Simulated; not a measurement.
**AgPt3: pressure against volume**

AgPt3, Pm-3m, a = 3.940 Å. The structure is a COD entry; whether it is the stable form wasn't checked. The program: PBEsol, PAW, 420 eV, Γ-centred 10×10×10 mesh on 4 atoms, Gaussian smearing 0.10 eV; no spin polarisation. Symmetry fixes shape and atoms, so the cell is only scaled; pressure is positive in compression.

```tsv
V (Å³/atom)	P (GPa)
14.375	17.56
14.834	7.93
15.293	0.00
15.752	-6.53
16.210	?
```

Take V0 = 15.293 Å³/atom, fit the third-order Birch–Murnaghan form to the other rows, and predict the missing pressure.

With the Eulerian strain f = ½[(V0/V)^(2/3) − 1] and y = P/[3f(1 + 2f)^(5/2)], the form is the line y = B0 + 1.5 B0 (B0′ − 4) f. Rows (f, y): 0.02107, 250.6; 0.01026, 244.9; -0.00976, 234.3. Means f = 0.007190, y = 243.27; Σ(Δf)² = 0.0004894, ΣΔfΔy = 0.2588; the slope is their ratio. y = 239.5 + 528.8 f GPa, so B0 = 239.5 GPa and B0′ = 4 + 2 × (528.8)/(3 × 239.5) = 5.47. At V = 16.210, f = -0.01904, y = 229.43 and P = -11.89 GPa. The run gave -11.88 GPa, so the fit is 0.01 GPa too low, a small miss on the scale of the series. The form still works here, 33 % of the fitted range beyond its end.

Spin–orbit coupling is left out, which can shift energies with elements as heavy as these.

Wall times with 4 atoms in the input, where recorded: PBEsol single point (7 runs), 6.7 to 9.1 s each; PBEsol cell relaxation, 29 s. They ran on one thread of various Arm Neoverse and Intel Xeon processors. This isn't a like-for-like benchmark. The hosts were shared with other jobs. The program was a development build.
